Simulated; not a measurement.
## NaScO$_{2}$: ab initio molecular dynamics

Computed with DFT PBE, scalar-relativistic, plane waves, PAW. Settings: plane waves to 420 eV, k-mesh 2×2×2 (shifted by 0.5, 0.5, 0.5 steps), Fermi–Dirac smearing 0.16 eV. The mesh is coarse. No spin polarisation.

16 atoms, starting at 1.06 times the perfect crystal's volume (space group R-3m, the cell as given, not relaxed at this level); constant energy, velocities drawn at 1800 K, fixed cell; 61 steps of 4 fs. The run is short and not equilibrated. The time step is on the long side.

First frame:

```
Na Sc O
1.0
    -6.45619    0.00000    0.00000
    -3.22810    5.59123    0.00000
    -3.22810    1.86374   -5.52970
Na Sc O
4 4 8
Direct
  0.00000 0.50000 0.50000
  0.00000 0.00000 0.50000
  0.50000 0.50000 0.50000
  0.50000 0.00000 0.50000
  0.50000 0.00000 0.00000
  0.50000 0.50000 0.00000
  0.00000 0.00000 0.00000
  0.00000 0.50000 0.00000
  0.76200 0.26200 0.21400
  0.76200 0.76200 0.21400
  0.26200 0.26200 0.21400
  0.26200 0.76200 0.21400
  0.23800 0.73800 0.78600
  0.23800 0.23800 0.78600
  0.73800 0.73800 0.78600
  0.73800 0.23800 0.78600
```

* Mean temperature over the second half: 1005 K
* Mean pressure over the second half (kinetic part included): 1.0 GPa
* Mean potential energy above the perfect crystal (as given, at volume ratio 1; besides heat the difference comes from the volume, 6 % larger, and the crystal's own forces of up to 0.83 eV/Å and pressure of -0.7 GPa; its own run had another smearing, without effect beside its gap): 116 meV/atom
* Drift of the conserved energy over the run: 0.9 meV/atom
* Mean-square drift of Na from first to last step (mean shift of all atoms removed): 0.05 Å²
* Mean-square drift of O from first to last step (mean shift of all atoms removed): 0.05 Å²
* Mean-square drift of Sc from first to last step (mean shift of all atoms removed): 0.03 Å²

Pair distribution functions g(r), second half of the run, up to half the cell's height:

```csv
r (Å),Na-O,O-O,O-Sc
1.75,0.0,0.0,0.0
1.85,0.0,0.0,0.3
1.95,0.0,0.0,3.2
2.05,0.2,0.0,6.4
2.15,0.9,0.0,6.4
2.25,2.4,0.0,4.3
2.35,3.5,0.0,2.8
2.45,3.8,0.0,1.4
2.55,3.9,0.1,0.3
```

Along the run (potential energy from its first value; pressure with the kinetic part):

```csv
t (fs),T (K),ΔE_pot (meV/atom),P (GPa)
0.0,1800,0.0,-5.5
8.0,1614,22.3,-1.9
16.0,838,118.6,3.1
24.0,469,163.9,5.4
32.0,768,125.8,3.5
40.0,982,99.7,0.0
48.0,886,112.3,-2.4
56.0,818,120.7,-2.8
64.0,927,107.3,-1.5
72.0,1110,84.3,0.8
80.0,1056,91.1,3.1
88.0,965,103.0,4.0
96.0,1125,82.6,3.1
104.0,1122,83.3,2.3
112.0,1005,97.8,1.4
120.0,917,108.3,0.1
128.0,811,121.5,-0.3
136.0,828,119.6,0.6
144.0,1074,88.6,2.0
152.0,1169,77.5,3.3
160.0,1127,82.3,3.1
168.0,1041,93.5,2.0
176.0,1078,88.4,0.6
184.0,1029,94.2,-0.3
192.0,780,125.2,0.0
200.0,720,132.8,0.6
208.0,974,101.3,0.9
216.0,1236,68.7,1.0
224.0,1151,79.7,1.0
232.0,1008,97.7,0.8
240.0,1064,90.3,0.0
```

Cost: 1 run of about 8 core-minutes (earlier runs that led there not counted), on Intel Xeon Platinum 8375C (Ice Lake) (shared hosts).